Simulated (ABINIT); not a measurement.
The system is ZnSiP2.

```xyz
8
Lattice="-2.6867 2.6867 5.2300 2.6867 -2.6867 5.2300 2.6867 2.6867 -5.2300" Properties=species:S:1:pos:R:3 pbc="T T T"
Zn    0.0000    2.6867    2.6150
Zn    0.0000    0.0000    0.0000
P     1.3434   -1.2504    3.9225
P     1.3434    3.9371   -1.3075
P     1.2504    1.3434    6.5375
P     1.4363    1.3434    1.3075
Si    2.6867    0.0000    2.6150
Si    0.0000    0.0000    5.2300
```

The cell is a database's computed one.

Base run:

| Property | Result |
| --- | --- |
| Program | ABINIT 10.8.3 (patched build) |
| Functional | PBEsol |
| Potentials or basis | JTH PAW PBE v2.0 |
| Cutoff | 544 eV |
| k mesh | 4 × 4 × 4 |
| Occupations | fermi-dirac, width 0.05 eV |
| Spin | no spin polarisation |

Its results: band gap on the k mesh 1.20 eV, direct; largest force 0.161 eV/Å.

Q: The run is repeated on the same cell with these changes: functional from PBEsol to PBE. What comes out?

A: Band gap on the k mesh 1.32 eV, direct; largest force 0.047 eV/Å.

Caveats: the PAW data sets were made with another functional, which shifts forces and pressure a little (some runs).

A k mesh can miss the band edges.

Not every run made on this cell is shown here.

Wall time of the runs with 8 atoms in the input: PBE single point, 7.8 min; PBEsol single point, 10 min. They ran on one thread of Arm Neoverse N1. Launch command: `abinit run.abi > log 2>&1`. This isn't a like-for-like benchmark. The hosts were shared with other jobs.
